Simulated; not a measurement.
**SnS2 (Berndtite-2T) under changes of volume**

One of the cells (22.432 Å³/atom); the others are scaled copies at fixed shape and fractional positions:

```
Sn S
1.0
     3.63900    0.00000    0.00000
    -1.81950    3.15147    0.00000
     0.00000    0.00000    5.86800
Sn S
1 2
Direct
  0.00000 0.00000 0.00000
  0.66667 0.33333 0.75000
  0.33333 0.66667 0.25000
```

```yaml
Program: an electronic-structure code
Functional: rPW86-PBE
Potentials_or_basis: built-in PAW
Cutoff: "420 eV (not typed: the program's choice for these potentials)"
k_mesh: 8 × 8 × 5
Occupations: fermi-dirac, width 0.05 eV
Spin: no spin polarisation
```

```tsv
volume (Å³/atom)	energy over the lowest point (meV/atom)	pressure (GPa)	gap on the mesh (eV)	largest force (eV/Å)
21.086	?	?	?	?
21.535	96.73	12.0	1.55	0.973
21.983	66.37	9.7	1.50	0.747
22.432	42.10	7.7	1.45	0.539
22.880	23.31	5.8	1.40	0.348
23.329	9.44	4.1	1.35	0.172
23.778	0.00	2.6	1.31	0.010
```

**Question.** What does the run at 21.086 Å³/atom give?

**Answer.** Energy over the lowest point 133.86 meV/atom; pressure 14.6 GPa; gap on the mesh 1.60 eV; largest force 1.218 eV/Å.

Worked out: A Birch-Murnaghan fit of order 3 (a polynomial in V^(-2/3)) to the other rows has no minimum within the range. It gives 133.96 meV/atom at 21.086 Å³/atom, against the run's 133.86, and -dE/dV = 14.6 GPa, against 14.6. A straight line through the other rows of the gap, of slope -2.45 eV per unit of ln V, extrapolates to 1.60 eV, against the run's 1.60.

Energies are extrapolated to zero smearing.

Caveats: odd divisions of the mesh miss points on the zone boundary, where band edges often lie, so the gap on the mesh can be too wide; spin-orbit coupling is left out, which moves the levels of the heavy elements; the PAW data sets come from PBE, with cores solved anew for the run's functional, which leaves a small shift of forces and pressure; forces of over 1 eV/Å show positions far from the minimum, so gaps and moduli don't describe the material at rest (some runs).

A mesh can miss the band edges.

Timing: 7 timed runs behind this (rPW86-PBE single point; inputs of 3 atoms) took 2.6 to 3.8 s of wall time each (median 2.9 s), on 2 threads of Arm Neoverse N1. Launch command: `dft run input.yaml --threads 2 --pin off --max-ram 5120MiB --backend cpu --events-out ev --progress --plain --runs-dir out`. The hosts were shared with other jobs. The program was a development build.
